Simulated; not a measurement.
# InSe: stiffness from a series of strains

```
CELL_PARAMETERS angstrom
5.86790 -2.05500 0.00000
5.86790 2.05500 0.00000
-1.59942 0.00000 4.32366
ATOMIC_POSITIONS crystal
In 0.88400 0.88400 0.00500
In 0.11600 0.11600 0.99500
Se 0.66000 0.66000 0.64200
Se 0.34000 0.34000 0.35800
```

Atoms are numbered in the order listed.

The cell is COD entry 1540841, as deposited and not checked against the literature; nothing was relaxed.

No spin–orbit coupling, which matters for the heavy atoms here.

All numbers below come from an electronic-structure code, DFT, PBEsol, all-electron LAPW, scalar-relativistic.

Sampling and basis: a Γ-centred 7×7×6 k mesh, Fermi–Dirac smearing of 0.02 eV, basis error target 0.5 meV/atom, no spin polarisation.

The strain is applied along the Cartesian axes of the cell as listed (the other components stay zero). Fractional coordinates are held (clamped ions).

σ is the change of stress from the unstrained cell, whose pressure is -0.14 GPa (positive in compression); in σ tension is positive, so slopes are stress–strain coefficients at that pressure.

Only quantities that a quadratic follows smoothly over the whole series are listed; rougher ones are left out.

| εxx = εyy | σzz (GPa) | σxx (GPa) |
| --- | --- | --- |
| -0.0300 | -2.96 | -6.44 |
| -0.0100 | -0.87 | -1.93 |
| 0.0000 | 0.00 | 0.00 |
| 0.0100 | 0.77 | 1.73 |
| 0.0200 | 1.45 | 3.29 |
| 0.0300 | 2.04 | 4.68 |

Fit the series and read off the stiffness at zero strain.

Least-squares fits y = p0 + p1 x + p2 x² to the rows give σzz (GPa): p1 = 83.1, p2 = -510; σxx (GPa): p1 = 185, p2 = -980. So C13 + C23 = 83 GPa and C11 + C12 = 185 GPa, for these axes.

One run, at εxx = εyy = -0.0200, is withheld. Predict its row.

The fits give -1.87, -4.09; the run gave -1.86, -4.07.

Time and hardware: 7 timed runs behind this (inputs of 4 atoms) needed 2.5 to 4 min of wall time each (median 3.2 min), on one thread of various Arm Neoverse and Intel Xeon processors. Launch command: `dft run input.yaml --threads 1 --pin off --max-ram 6144MiB --backend cpu --events-out ev --progress --plain --runs-dir out`. The hosts were shared with other jobs. The program was a development build.
